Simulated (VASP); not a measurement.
# BAs (F-43m) in VASP: notebook

The runs below take BAs through density of states, band structure, with r2SCAN-EpsX+rVV10, r2SCANh.

Program: VASP 6.6.1. These are calculated values, not measurements. Logs are shortened: lines on timing, memory, paths and dates and some standing lists are left out, and cuts for length are marked.

### 1 Starting point

It takes space group F-43m (No. 216, cubic). Conventional cell: a = 4.777 Å, b = 4.777 Å, c = 4.777 Å, α = 90.00°, β = 90.00°, γ = 90.00°. As (site symmetry -43m) is surrounded by 4 B at 2.07 Å. B (site symmetry -43m) has 4 As at 2.07 Å as nearest neighbours.

### 2 Density of states, r2SCAN-EpsX+rVV10 (atoms moved at random, drawn with an rms of 0.05 Å)

File POSCAR:

```
BAs
1.0
    0.0000000000      2.3885000000      2.3885000000
    2.3885000000      0.0000000000      2.3885000000
    2.3885000000      2.3885000000      0.0000000000
As B
1 1
Direct
    0.7498420000      0.7386210000      0.7671410000
   -0.0235400000      0.0018140000      0.0233360000
```

File INCAR.step1:

```
SYSTEM = BAs
PREC = Accurate
ENCUT = 500
EDIFF = 1E-8
ISMEAR = -1
SIGMA = 0.05
LREAL = .False.
LASPH = .True.
NELM = 100
ALGO = Normal
ISIF = 2
LWAVE = .False.
LCHARG = .False.
GGA = PE
LEPSILON = .True.
```

File KPOINTS.step1:

```
Automatic mesh
0
G
  10 10 10
  0 0 0
```

File INCAR.step2:

```
SYSTEM = BAs
PREC = Accurate
ENCUT = 500
EDIFF = 1E-5
ISMEAR = -1
SIGMA = 0.05
LREAL = .False.
LASPH = .True.
NELM = 100
ALGO = Normal
ISIF = 2
LWAVE = .True.
LCHARG = .False.
GGA = PE
```

File KPOINTS.step2:

```
regular mesh
0
Gamma
  3 3 3
  0 0 0
```

File INCAR.step3:

```
SYSTEM = BAs
PREC = Accurate
ENCUT = 500
EDIFF = 1E-6
ISMEAR = -5
SIGMA = 0.05
LREAL = .False.
LASPH = .True.
NELM = 100
ALGO = Normal
ISIF = 2
LWAVE = .False.
LCHARG = .False.
METAGGA = R2SCAN
LHFCALC = .True.
AEXX = 0.0995
LMIXTAU = .True.
PRECFOCK = Fast
LUSE_VDW = .True.
IVDW_NL = 2
BPARAM = 11.95
CPARAM = 0.0093
LORBIT = 11
ISTART = 1
NEDOS = 1001
```

File KPOINTS.step3:

```
regular mesh
0
Gamma
  3 3 3
  0 0 0
```

Potentials or basis: VASP PAW PBE potentials, release 64 (As, B).

Launch:

```console
cat potpaw_PBE.64/As/POTCAR potpaw_PBE.64/B/POTCAR > POTCAR
cp INCAR.step1 INCAR
cp KPOINTS.step1 KPOINTS
mpirun -np 1 vasp_std > vasp.out
cp INCAR.step2 INCAR
cp KPOINTS.step2 KPOINTS
mpirun -np 1 vasp_std > vasp.out
cp INCAR.step3 INCAR
cp KPOINTS.step3 KPOINTS
mpirun -np 1 vasp_std > vasp.out
```

OUTCAR:

```text
SYSTEM = BAs
   PREC = Accurate
   ENCUT = 500
   EDIFF = 1E-6
   ISMEAR = -5
   LREAL = .False.
   LASPH = .True.
   NELM = 100
   ISIF = 2
   METAGGA = R2SCAN
   LHFCALC = .True.
   AEXX = 0.0995
   PRECFOCK = Fast
   IVDW_NL = 2
   BPARAM = 11.95
   LORBIT = 11
   ISTART = 1

 ion  position               nearest neighbor table
   1  0.750  0.739  0.767-   2 2.03   2 2.05   2 2.06   2 2.13
   2  0.976  0.002  0.023-   1 2.03   1 2.05   1 2.06   1 2.13

  LATTYP: Found a face centered cubic cell.
 ALAT       =     4.7770000000

  Lattice vectors:

 A1 = (   0.0000000000,   2.3885000000,   2.3885000000)
 A2 = (   2.3885000000,   0.0000000000,   2.3885000000)
 A3 = (   2.3885000000,   2.3885000000,   0.0000000000)

Analysis of symmetry for initial positions (statically):
=====================================================================
 Subroutine PRICEL returns:
 Original cell was already a primitive cell.

 Routine SETGRP: Setting up the symmetry group for a
 face centered cubic supercell.

 Subroutine GETGRP returns: Found  1 space group operations
 (whereof  1 operations were pure point group operations)
 out of a pool of 48 trial point group operations.

The static configuration has the point symmetry C_1 .

Analysis of symmetry for dynamics (positions and initial velocities):
=====================================================================
 Subroutine PRICEL returns:
 Original cell was already a primitive cell.

 Routine SETGRP: Setting up the symmetry group for a
 face centered cubic supercell.

 Subroutine GETGRP returns: Found  1 space group operations
 (whereof  1 operations were pure point group operations)
 out of a pool of 48 trial point group operations.

The dynamic configuration has the point symmetry C_1 .

 Subroutine INISYM returns: Found  1 space group operations
 (whereof  1 operations are pure point group operations),
 and found     1 'primitive' translations

----------------------------------------------------------------------------------------

                                     Primitive cell

  volume of cell :      27.2525

  direct lattice vectors                    reciprocal lattice vectors
     0.000000000  2.388500000  2.388500000    -0.209336404  0.209336404  0.209336404
     2.388500000  0.000000000  2.388500000     0.209336404 -0.209336404  0.209336404
     2.388500000  2.388500000  0.000000000     0.209336404  0.209336404 -0.209336404

  length of vectors
     3.377849094  3.377849094  3.377849094     0.362581287  0.362581287  0.362581287

  position of ions in fractional coordinates (direct lattice)
     0.749842000  0.738621000  0.767141000
     0.976460000  0.001814000  0.023336000

  ion indices of the primitive-cell ions
   primitive index   ion index
                 1           1
                 2           2

----------------------------------------------------------------------------------------

 KPOINTS: regular mesh

Automatic generation of k-mesh.
 Grid dimensions read from file:
 generate k-points for:    3    3    3

 Generating k-lattice:

  Cartesian coordinates                     Fractional coordinates (reciprocal lattice)
    -0.069778801  0.069778801  0.069778801     0.333333333  0.000000000  0.000000000
     0.069778801 -0.069778801  0.069778801     0.000000000  0.333333333  0.000000000
     0.069778801  0.069778801 -0.069778801     0.000000000  0.000000000  0.333333333

  Length of vectors
     0.120860429  0.120860429  0.120860429

  Shift w.r.t. Gamma in fractional coordinates (k-lattice)
     0.000000000  0.000000000  0.000000000

 TETIRR: Found     78 inequivalent tetrahedra from      162

 Subroutine IBZKPT returns following result:
 ===========================================

 Found     14 irreducible k-points:

 Following reciprocal coordinates:
            Coordinates               Weight
  0.000000  0.000000  0.000000      1.000000
  0.333333  0.000000  0.000000      2.000000
  0.000000  0.333333  0.000000      2.000000
  0.000000  0.000000  0.333333      2.000000
  0.333333  0.333333  0.333333      2.000000
  0.333333  0.333333  0.000000      2.000000
  0.000000  0.333333  0.333333      2.000000
  0.333333  0.000000  0.333333      2.000000
 -0.333333  0.333333  0.000000      2.000000
  0.000000 -0.333333  0.333333      2.000000
  0.333333  0.000000 -0.333333      2.000000
  0.333333  0.333333 -0.333333      2.000000
 -0.333333  0.333333 -0.333333      2.000000
  0.333333 -0.333333 -0.333333      2.000000
   k-points           NKPTS =     14   k-points in BZ     NKDIM =     27   number of bands    NBANDS=      8
   number of dos      NEDOS =   1001   number of ions     NIONS =      2
   total plane-waves  NPLWV =  21952
   dimension x,y,z NGX =    28 NGY =   28 NGZ =   28
   dimension x,y,z NGXF=    56 NGYF=   56 NGZF=   56
   ions per type =               1   1
   NGX,Y,Z   is equivalent  to a cutoff of  13.78, 13.78, 13.78 a.u.
   NGXF,Y,Z  is equivalent  to a cutoff of  27.56, 27.56, 27.56 a.u.
 SYSTEM =  BAs
   PREC   = accura    normal or accurate (medium, high low for compatibility)
   ISTART =      1    job   : 0-new  1-cont  2-samecut
   ICHARG =      0    charge: 1-file 2-atom 10-const
   ISPIN  =      1    spin polarized calculation?
   LNONCOLLINEAR =      F non collinear calculations
   LSORBIT =      F    spin-orbit coupling
   LASPH  =      T    aspherical Exc in radial PAW
   ENCUT  =  500.0 eV  36.75 Ry    6.06 a.u.   6.16  6.16  6.16*2*pi/ulx,y,z
   NELM   =    100;   NELMIN=  2; NELMDL=  0     # of ELM steps
   EDIFF  = 0.1E-05   stopping-criterion for ELM
   LREAL  =      F    real-space projection
   EDIFFG = 0.1E-04   stopping-criterion for IOM
   NSW    =      0    number of steps for IOM
   IBRION =     -1    ionic relax: 0-MD 1-quasi-New 2-CG
   NFREE  =      0    steps in history (QN), initial steepest desc. (CG)
   ISIF   =      2    stress and relaxation
   ISYM   =      3    0-nonsym 1-usesym 2-fastsym
   POTIM  = 0.5000    time-step for ionic-motion
   TEBEG  =    0.0;   TEEND  =   0.0 temperature during run
   PSTRESS=    0.0 pullay stress
   NELECT =       8.0000    total number of electrons
   NUPDOWN=      -1.0000    fix difference up-down
   EMIN   =  10.00;   EMAX   =-10.00  energy-range for DOS
   EFERMI =   0.00;   METHOD = LEGACY
   ISMEAR =    -5;   SIGMA  =   0.05  broadening in eV -4-tet -1-fermi 0-gaus
   EFERMI_NEDOS =   21; number of points for ismear=-14 and -15
   IALGO  =     38    algorithm
   IMIX   =      1    mixing-type and parameters
     AMIX     =   0.40;   BMIX     =  1.00
     AMIX_MAG =   1.60;   BMIX_MAG =  1.00
  volume/ion in A,a.u.               =      13.63        91.95
  Fermi-wavevector in a.u.,A,eV,Ry     =   1.088018  2.056057 16.106360  1.183784
  Thomas-Fermi vector in A             =   2.224191
   LORBIT       =     11    0 simple, 1 ext, 2 COOP (PROOUT), +10 PAW based schemes
   METAGGA = R2SCAN    functional components
   LHFCALC =     T    Hartree Fock is set to
   PRECFOCK=fast      Normal, Fast or Accurate (Low or Medium for compatibility)
   ENCUT4O =  -1.0   cutoff for four orbital integrals eV
   NKREDX  =     1    reduce k-point grid by
   NKREDY  =     1    reduce k-point grid by
   NKREDZ  =     1    reduce k-point grid by
   AEXX    =    0.0995 exact exchange contribution
   HFSCREEN=    0.0000 screening length (either q_TF or 0.3 A-1)
   HFSCREENC=   0.0000 screening length for correlation (either q_TF or 0.3 A-1)
   ENCUTFOCK=  -1.0 apply spherical cutoff to Coloumb kernel
   IVDW_NL    =     2    kernel type
   BPARAM     =11.9500
   IVDW    =     0    specifies the selected vdW correction
   LEPSILON=     F    determine dielectric tensor
   LRPA    =     F    only Hartree local field effects (RPA)
 non-spin polarized calculation
 Fermi weights with tetrahedron method with Bloechl corrections
  energy-cutoff  :      500.00
  volume of cell :       27.25
 maximum number of plane-waves:       701
 NGX is ok and might be reduce to    28
  NGX = 14; NGY = 14; NGZ = 14

 number of electron       8.0000000 magnetization

 Free energy of the ion-electron system (eV)
  ---------------------------------------------------
  ext. energy  EPLUGINS =         0.00000000
  ---------------------------------------------------
  free energy    TOTEN  =       -21.54130108 eV

  energy without entropy =      -21.54130108  energy(sigma->0) =      -21.54130108

 E-fermi :   6.3913     XC(G=0): -10.1558

 val. band max:        6.3632804478   @ k =   0.0000   0.0000   0.0000
 cond. band min:       7.7559042547   @ k =   0.0000   0.3333   0.3333
 fundamental gap:      1.3926238068
 Fermi energy:         6.3913029286

 k-point     1 :       0.0000    0.0000    0.0000
  band No.  band energies     occupation
      1     -10.8930      2.00000
      2       5.3917      2.00000
      3       5.6038      2.00000
      4       6.3633      2.00000
      5       9.4259      0.00000
      6       9.9721      0.00000
      7      10.1404      0.00000
      8      11.6990      0.00000

 k-point     2 :       0.3333    0.0000    0.0000
  band No.  band energies     occupation
      1      -9.0562      2.00000
      2      -1.2965      2.00000
      3       3.9491      2.00000
      4       4.1185      2.00000
      5       9.4690      0.00000
      6      11.3022      0.00000
      7      11.5220      0.00000
      8      15.7631      0.00000

 k-point     3 :       0.0000    0.3333    0.0000
  band No.  band energies     occupation
      1      -9.0071      2.00000
      2      -1.6476      2.00000
      3       3.9093      2.00000
      4       4.4490      2.00000
      5       9.6233      0.00000
      6      11.2420      0.00000
      7      11.9470      0.00000
      8      15.8511      0.00000
[... 100 lines left out ...]
 k-point    13 :      -0.3333    0.3333   -0.3333
  band No.  band energies     occupation
      1      -6.6637      2.00000
      2      -2.9368      2.00000
      3      -0.8106      2.00000
      4       2.5982      2.00000
      5       9.1779      0.00000
      6      14.2430      0.00000
      7      14.9817      0.00000
      8      16.3759      0.00000

 k-point    14 :       0.3333   -0.3333   -0.3333
  band No.  band energies     occupation
      1      -6.7600      2.00000
      2      -2.6810      2.00000
      3      -0.7024      2.00000
      4       2.3080      2.00000
      5       8.9125      0.00000
      6      14.4049      0.00000
      7      15.3513      0.00000
      8      16.2749      0.00000

------------------------ aborting loop because EDIFF is reached ----------------------------------------

  FORCE on cell =-STRESS in cart. coord.  units (eV):
  Direction    XX          YY          ZZ          XY          YZ          ZX
  --------------------------------------------------------------------------------------
  -------------------------------------------------------------------------------------
  Total        0.2923737      0.3001902      0.3189076      0.1247264     -0.3106900      0.2688571
  in kB       17.1887029     17.6482388     18.7486399      7.3326873    -18.2655253     15.8061604
  external PRESSURE =      17.8618605 kB  Pullay stress =       0.0000000 kB

 VOLUME and BASIS-vectors are now :
 -----------------------------------------------------------------------------
  energy-cutoff  :      500.00
  volume of cell :       27.25
      direct lattice vectors                 reciprocal lattice vectors
     0.000000000  2.388500000  2.388500000    -0.209336404  0.209336404  0.209336404
     2.388500000  0.000000000  2.388500000     0.209336404 -0.209336404  0.209336404
     2.388500000  2.388500000  0.000000000     0.209336404  0.209336404 -0.209336404

 POSITION                                       TOTAL-FORCE (eV/Angst)
 -----------------------------------------------------------------------------------
      3.59651      3.62331      3.55519         0.857752     -0.749166     -0.383993
      0.06007      2.38801      2.33661        -0.857752      0.749166      0.383993
 -----------------------------------------------------------------------------------
    total drift:                               -0.000148     -0.000032      0.000089

  FREE ENERGIE OF THE ION-ELECTRON SYSTEM (eV)
  ---------------------------------------------------
  free  energy   TOTEN  =       -21.5413010759 eV

  energy  without entropy=      -21.5413010759  energy(sigma->0) =      -21.54130108

 total charge

# of ion       s       p       d       tot
------------------------------------------
    1        1.152   1.753   0.090   2.996
    2        0.627   1.216   0.000   1.844
--------------------------------------------------
tot          1.780   2.969   0.090   4.839
```

Wall time 23 min (1 thread of Intel Xeon Platinum 8375C at 2.90GHz (Ice Lake), shared host); peak memory 0.47 GiB.

The run converged, but some of its settings lie outside the range that counts as converged, so its numbers aren't taken as properties of the crystal.

Results:

```
Free energy                                           : -21.5413 eV
Pressure                                              : 1.8 GPa
Largest force                                         : 1.202 eV/Å
Band gap on the k mesh                                : 1.39 eV, indirect (least direct gap 3.06 eV)
Valence electrons inside the program's atomic spheres : As 3.00; B 1.84
```

Caveat: the k mesh is coarse (spacing up to 0.76 Å⁻¹), so the values aren't converged, least of all with exact exchange; the PAW data sets were made with another functional, which shifts forces and pressure a little; an odd mesh through Γ misses points on the zone boundary, where band edges often lie.

### 3 Band structure, r2SCANh

File POSCAR:

```
BAs
1.0
    0.0000000000      2.3885000000      2.3885000000
    2.3885000000      0.0000000000      2.3885000000
    2.3885000000      2.3885000000      0.0000000000
As B
1 1
Direct
    0.7500000000      0.7500000000      0.7500000000
    0.0000000000      0.0000000000      0.0000000000
```

File INCAR.step1:

```
SYSTEM = BAs
PREC = Accurate
ENCUT = 520
EDIFF = 1E-5
ISMEAR = -1
SIGMA = 0.05
LREAL = .False.
LASPH = .True.
NELM = 80
ALGO = Normal
ISIF = 2
LWAVE = .True.
LCHARG = .False.
NBANDS = 11
GGA = PE
```

File INCAR.step2:

```
SYSTEM = BAs
PREC = Accurate
ENCUT = 520
EDIFF = 1E-6
ISMEAR = -1
SIGMA = 0.05
LREAL = .False.
LASPH = .True.
NELM = 80
ALGO = Normal
ISIF = 2
LWAVE = .False.
LCHARG = .False.
METAGGA = R2SCAN
LHFCALC = .True.
AEXX = 0.1
LMIXTAU = .True.
PRECFOCK = Fast
HFRCUT = -1
NBANDS = 11
ISTART = 1
```

File KPOINTS:

```
Automatic mesh
0
Gamma
  5 5 5
  0 0 0
```

File KPOINTS_OPT:

```
path GXWKGLUWLK,UX
8
line-mode
reciprocal
 0.0000000000  0.0000000000  0.0000000000  G
 0.5000000000  0.0000000000  0.5000000000  X

 0.5000000000  0.0000000000  0.5000000000  X
 0.5000000000  0.2500000000  0.7500000000  W

 0.5000000000  0.2500000000  0.7500000000  W
 0.3750000000  0.3750000000  0.7500000000  K

 0.3750000000  0.3750000000  0.7500000000  K
 0.0000000000  0.0000000000  0.0000000000  G

 0.0000000000  0.0000000000  0.0000000000  G
 0.5000000000  0.5000000000  0.5000000000  L

 0.5000000000  0.5000000000  0.5000000000  L
 0.6250000000  0.2500000000  0.6250000000  U

 0.6250000000  0.2500000000  0.6250000000  U
 0.5000000000  0.2500000000  0.7500000000  W

 0.5000000000  0.2500000000  0.7500000000  W
 0.5000000000  0.5000000000  0.5000000000  L

 0.5000000000  0.5000000000  0.5000000000  L
 0.3750000000  0.3750000000  0.7500000000  K

 0.6250000000  0.2500000000  0.6250000000  U
 0.5000000000  0.0000000000  0.5000000000  X
```

Potentials or basis: VASP PAW PBE potentials, release 64 (As, B).

Launch:

```console
cat potpaw_PBE.64/As/POTCAR potpaw_PBE.64/B/POTCAR > POTCAR
cp INCAR.step1 INCAR
mpirun -np 1 vasp_std > vasp.out
cp INCAR.step2 INCAR
mpirun -np 1 vasp_std > vasp.out
```

It took 5.5 min on 1 thread of Intel Xeon Platinum 8559C (Emerald Rapids), shared host; peak memory 0.18 GiB.

The run converged. Its results:

```yaml
Free_energy: -22.2533 eV
Pressure: -0.1 GPa
Band_gap_on_the_k_mesh: 1.87 eV, indirect (least direct gap 4.00 eV)
Band_gap_along_the_path: 1.89 eV, indirect (least direct gap 4.00 eV)
```

Levels at the corners of the path, in eV from the valence-band top:
```
point  band 1  band 2  band 3  band 4  band 5  band 6  band 7  band 8  band 9
    Γ  -16.71    0.00    0.00    0.00    4.00    4.00    4.00    5.82   10.95
    X  -12.10   -9.40   -4.45   -4.45    2.12    2.20   12.95   12.95   14.64
    X  -12.10   -9.40   -4.45   -4.45    2.12    2.20   12.95   12.95   14.64
    W  -11.92   -8.92   -5.93   -5.62    6.27    7.14    7.76    8.08   13.89
    W  -11.92   -8.92   -5.93   -5.62    6.27    7.14    7.76    8.08   13.89
    K  -12.15   -8.99   -6.43   -3.81    2.80    6.59   10.53   11.15   11.99
    K  -12.15   -8.99   -6.43   -3.81    2.80    6.59   10.53   11.15   11.99
    Γ  -16.71    0.00    0.00    0.00    4.00    4.00    4.00    5.82   10.95
    Γ  -16.71    0.00    0.00    0.00    4.00    4.00    4.00    5.82   10.95
    L  -13.59   -9.58   -2.00   -2.00    3.55    5.65    5.65   10.21   14.33
    L  -13.59   -9.58   -2.00   -2.00    3.55    5.65    5.65   10.21   14.33
    U  -12.15   -8.99   -6.43   -3.81    2.80    6.59   10.53   11.15   11.99
    U  -12.15   -8.99   -6.43   -3.81    2.80    6.59   10.53   11.15   11.99
    W  -11.92   -8.92   -5.93   -5.62    6.27    7.14    7.76    8.08   13.89
    W  -11.92   -8.92   -5.93   -5.62    6.27    7.14    7.76    8.08   13.89
    L  -13.59   -9.58   -2.00   -2.00    3.55    5.65    5.65   10.21   14.33
    L  -13.59   -9.58   -2.00   -2.00    3.55    5.65    5.65   10.21   14.33
    K  -12.15   -8.99   -6.43   -3.81    2.80    6.59   10.53   11.15   11.99
    U  -12.15   -8.99   -6.43   -3.81    2.80    6.59   10.53   11.15   11.99
    X  -12.10   -9.40   -4.45   -4.45    2.12    2.20   12.95   12.95   14.64
```

Caveat: the k mesh is coarse (spacing up to 0.46 Å⁻¹), so the values aren't converged, least of all with exact exchange; the PAW data sets were made with another functional, which shifts forces and pressure a little.

### 4 For comparison

An earlier run on the cell as given: functional PBE; potentials or basis VASP PAW PBE potentials, release 64 (As, B); cutoff 520 eV; k mesh 10 × 10 × 10; occupations fermi-dirac, width 0.05 eV; no spin polarisation.

* Pressure: 3.4 GPa
* Band gap on the k mesh: 1.18 eV, indirect (least direct gap 3.28 eV)
